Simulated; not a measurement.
# Ge (Cmcm): further runs, part 2 of 2

## Step 4: Density of states, PBEsol

The input, input.yaml:

```yaml
crystal:
  lattice:
    - [1.488052925, -2.59468961, 0.0]
    - [1.488052925, 2.59468961, 0.0]
    - [0.0, 0.0, 4.72759579]
  atoms:
    - { symbol: Ge, position: [0.33344663, 0.66655337, 0.25] }
    - { symbol: Ge, position: [0.66655337, 0.33344663, 0.75] }
hamiltonian:
  xc: pbesol
  pseudopotentials: { kind: paw }
kpoints:
  mp_grid: { grid: [10, 10, 6] }
scf:
  occupations: { method: fermi_dirac, width: 0.05 }
  n_extra_bands: 6
output:
  forces: true
  stress: true
  eigenvalues: true
  dos: { projected: false, de: 0.05, nscf_kmesh: { grid: [15, 15, 9] } }
  write_density: true
  write_potential: true
  elf: true
  volumetric_format: npy
```

Potentials or basis: built-in PAW.

Run with:

```sh
$ dft run input.yaml --threads 2 --pin off --max-ram 5632MiB --backend cpu --events-out ev --progress --plain --runs-dir out
```

Log:

```text
Warning: RAYON_NUM_THREADS=2 ignored (pool sized by the plan → 2); use --threads N
scf.n_extra_bands = 6 over 14 filled bands (N_el = 28.0): the run solves 20 bands
Engine: dft, aarch64-unknown-linux-gnu
Pseudopotentials: kind: paw
Pseudopotential: Ge, paw, valence charge 14, recommended cutoff 420 eV (normal), Ge.paw
Functional definition: PBEsol
  exchange = pbesol_x
  correlation = pbesol_c
Crystal: 2 atoms, lattice volume = 36.507 Å³
Basis set: ecut = 420 eV, 695 PW (Γ), exchange–correlation on 40×40×64 points (8 copies of the dense FFT grid, shifted against one another)
Bands: 20, of which v1, the nominal top of the filled ones, is band 14 counted from 1 (13 counted from 0)
Symmetry: 8 space group operations
Space group: Cmcm (ITA 63), of the structure as read, at distance tolerance 3.3e-5 Å
k-points: 124 of 600
Non-local potential: Ge, projectors of the file, l = 0: 2, l = 1: 2, l = 2: 3, l = 3: 1
PAW form: soft (Blöchl's): semilocal exchange-correlation on the pseudo side does not see the compensation charge
PAW frozen core: Ge, regenerated for the run's functional, and the local potential with it (the file was generated under x = pbe(κ = 0.804, μ = 0.2195149727645171), c = pbe(β = 0.06672455060314922))
PAW one-centre angular grid: Ge, 590 points (default); XC on 64 Gauss nodes
Initial density: superposition of atomic densities (neutral atoms: chi_scale 0, normalization atom), corrected by the library's trained network
Initial wavefunctions: pseudopotential atomic-orbital guess
Functional: x = pbesol(κ = 0.804, μ = 0.12345679012345678), c = pbesol(β = 0.046)
SCF iter   1: F=—  HF=-8506.471056 eV  |F-HF|=—  |Δ(HF+E_count)|=         —  Δρ=1.98e-3  dr2=8.05e-4  ethr=1.77e-3  ⟨swp⟩=5.4  Hψ=10685  notcnv=0  defer=14
preconditioner: auto → none  [metal: Δε(μ)=0.028 eV  Ē_g=25.202 eV  σ=0.050 eV  W_gap=0.14  n_scr=8 (ndim 8)  ℏωp=32.5 eV  f_vac=0.000  D(μ)=1.12/eV (n_scr^D=2)  sad-step TF]
SCF iter   2: F=—  HF=-8506.470197 eV  |F-HF|=—  |Δ(HF+E_count)|=   8.59e-4  Δρ=9.48e-4  dr2=2.11e-4  ethr=2.88e-6  ⟨swp⟩=2.0  Hψ=5140  notcnv=0  defer=33
SCF iter   3: F=—  HF=-8506.470200 eV  |F-HF|=—  |Δ(HF+E_count)|=   3.13e-6  Δρ=3.72e-4  dr2=2.79e-5  ethr=7.54e-7  ⟨swp⟩=1.0  Hψ=2339  notcnv=0  defer=33
SCF iter   4: F=—  HF=-8506.470243 eV  |F-HF|=—  |Δ(HF+E_count)|=   4.29e-5  Δρ=3.10e-5  dr2=1.63e-7  ethr=9.98e-8  ⟨swp⟩=2.4  Hψ=2960  notcnv=0  defer=33
iter 5 did not close the SCF: its close was put off for the readings that it lacked (scf_convergence_deferred on its scf_iter line)
SCF iter   5: F=-8506.470243 eV  HF=-8506.470243 eV  |F-HF|=2.77e-9  |Δ(HF+E_count)|=   1.63e-7  Δρ=1.80e-6  dr2=8.62e-10  ethr=5.83e-10  ⟨swp⟩=2.3  Hψ=4064  notcnv=0  defer=33
SCF iter   6: F=-8506.470243 eV  HF=-8506.470243 eV  |F-HF|=5.28e-11  |Δ(HF+E_count)|=  6.71e-10  Δρ=6.26e-7  dr2=1.16e-10  ethr=3.08e-12  ⟨swp⟩=6.0  Hψ=12931  notcnv=0
SCF 1 converged in 6 iterations: F = -8506.470243 eV  dr2 = 1.16e-10
NSCF: frozen V_eff on 320 k-points
SCF converged after 6 iterations
Free energy (F): -8506.470243 eV
Harris-Foulkes:  -8506.470243 eV  (|F-HF|=5.28e-11)
Internal energy: -8506.461778 eV  (E = F + TS)
E sigma→0 (E₀):  -8506.466010 eV
Entropy (-TS):   -0.008466 eV (-4.233 meV/atom)
Fermi energy:    11.364399 eV
--- Per-component energies (eV) ---
  E_band       = -215.890800
  E_kinetic    = 221.518275
  E_local      = -4204.665914  (includes V_loc(G=0)·N_el)
  E_nonlocal   = 833.278872
  E_hartree    = 1838.303519
  E_xc         = -150.711127
  E_vxc        = -130.184721  (∫ρ·V_xc dr)
  E_paw        = -3950.609053  (= ΣΔE_a)
  E_vpaw       = -612.444756  (= ΣTr[D̂ρ^β])
  E_aug_tail   = 0.000613  (compensation charges beyond the density's cutoff)
  E_ewald      = -3095.412836
  E_core_change = 1.835872  (= ΣΔE_core)
  E_smearing   = -0.008466  (= −TS)
  E_closure    = -0.000000  (closes the sum)
  Σ components = -8506.470243   (vs F -8506.470243, Δ=0.00e0)
--- Forces (eV/Å), atoms counted from 1 ---
  atom   1  Ge     0.00000000    -0.00056325     0.00000000
  atom   2  Ge     0.00000000     0.00056325     0.00000000
  max |Σ_I F_I| component: 0.00e0 eV/Å
--- Stress (GPa, compression-positive) ---
       -0.414959       0.000000       0.000000
        0.000000      -0.192418       0.000000
        0.000000       0.000000       2.099971
  P = ⅓ Tr σ = 0.4975 GPa (4.975 kbar)
--- Band table (eV; the first three rows and the last of 124) ---
  k-point 0: bands = ["-13.2438", "-13.2336", "-13.2312", "-13.2299", "-13.2243", "-13.2211", "-13.2112", "-13.2105", "-13.1364", "-13.1359", "-1.9896", "3.9072", "5.8416", "17.9829", "18.0973", "20.0610", "20.1781", "21.4878", "22.7455", "24.2617"]
  k-point 1: bands = ["-13.2425", "-13.2392", "-13.2360", "-13.2316", "-13.2273", "-13.2241", "-13.1999", "-13.1988", "-13.1390", "-13.1384", "-1.8033", "2.5953", "7.5147", "18.1293", "18.2433", "19.7298", "19.9843", "20.0990", "22.8915", "24.6192"]
  k-point 2: bands = ["-13.2437", "-13.2404", "-13.2390", "-13.2348", "-13.2326", "-13.2313", "-13.1803", "-13.1792", "-13.1473", "-13.1466", "-1.2442", "0.9828", "10.2023", "16.5348", "18.5429", "18.6553", "19.6776", "19.7886", "23.3285", "24.3599"]
  k-point 123: bands = ["-13.2689", "-13.2689", "-13.2502", "-13.2502", "-13.1871", "-13.1871", "-13.1365", "-13.1365", "-13.1319", "-13.1319", "4.3178", "4.3178", "6.4195", "6.4195", "15.6312", "15.6312", "16.4713", "16.4713", "20.0954", "20.0954"]
```

dos.tsv:

```text
# E-E_F[eV]	g_bin_mean(E)[states/eV]	N(E)
# format = dft-dos/2
# fermi_ev = 11.441696
# fermi_mp_grid = 15 15 9
# fermi_mp_shift = 0 0 0
# nscf_kmesh_grid = 15 15 9
# nscf_kmesh_shift = 0 0 0
# tetrahedron_fermi_ev = 11.489765
# g_bin_mean(E): the states in a bin one row spacing wide, centred on E, divided by that spacing. States that the method places at a single energy (under output.dos.method: tetrahedron, those of a tetrahedron whose four corners have one energy) are counted whole in the row whose bin holds that energy (on the edge of two bins, in the lower row). The sum of g_bin_mean over a run of rows, times the row spacing, is the number of states from half a spacing under the first of them to half a spacing over the last (a plain sum, not the trapezoid rule).
-25.238535	0.000000e0	0.000000e0
-25.188535	0.000000e0	0.000000e0
-25.138535	0.000000e0	0.000000e0
-25.088535	0.000000e0	0.000000e0
-25.038535	0.000000e0	0.000000e0
-24.988535	0.000000e0	0.000000e0
[... 844 lines left out ...]
17.261465	0.000000e0	4.000000e1
17.311465	0.000000e0	4.000000e1
```

Run time: 5.1 s. Hardware: 2 threads of Arm Neoverse V1, shared host; peak memory 0.41 GiB.

What came out:

```
Free energy                          : -8506.4702 eV
Pressure                             : 0.5 GPa
Band gap on the k mesh               : none (metal or under the smearing width)
Density of states at the Fermi level : 0.80 states/eV per cell
```

Stress tensor (GPa, compression positive):
```
-0.41  0.00  0.00
 0.00 -0.19  0.00
 0.00  0.00  2.10
```

States per cell in windows of 1 eV (zero at the Fermi level; states under -8 eV left out):
```csv
from (eV),total
-8.0,0.63
-7.0,0.83
-6.0,0.36
-5.0,0.37
-4.0,0.93
-3.0,0.77
-2.0,0.91
-1.0,0.92
0.0,0.89
1.0,0.95
2.0,1.11
3.0,1.10
4.0,1.06
5.0,1.17
6.0,1.10
7.0,0.75
```

Caveat: the PAW data sets come from PBE, with cores solved anew for the run's functional, which leaves a small shift of forces and pressure.

## Step 5: Overview

| task | spin | points for each segment of the path | q mesh | gap on the mesh (eV) | pressure (GPa) |
| --- | --- | --- | --- | --- | --- |
| band structure | SOC, no magnetisation | 14 | - | none | 0.5 |
| phonons | off | 8 | 2 × 2 × 2 | none | - |
| density of states | off | - | - | none | 0.5 |

Alike in all rows: level PBEsol; potentials or basis built-in PAW; cell as given; k mesh 10 × 10 × 6; cutoff (eV) 420; smearing fermi-dirac 0.05 eV.

Caveats: the PAW data sets come from PBE, with cores solved anew for the run's functional, which leaves a small shift of forces and pressure; some modes are imaginary (some runs).

Total energies depend on the potentials used, so only differences within one code and one set of settings carry meaning.
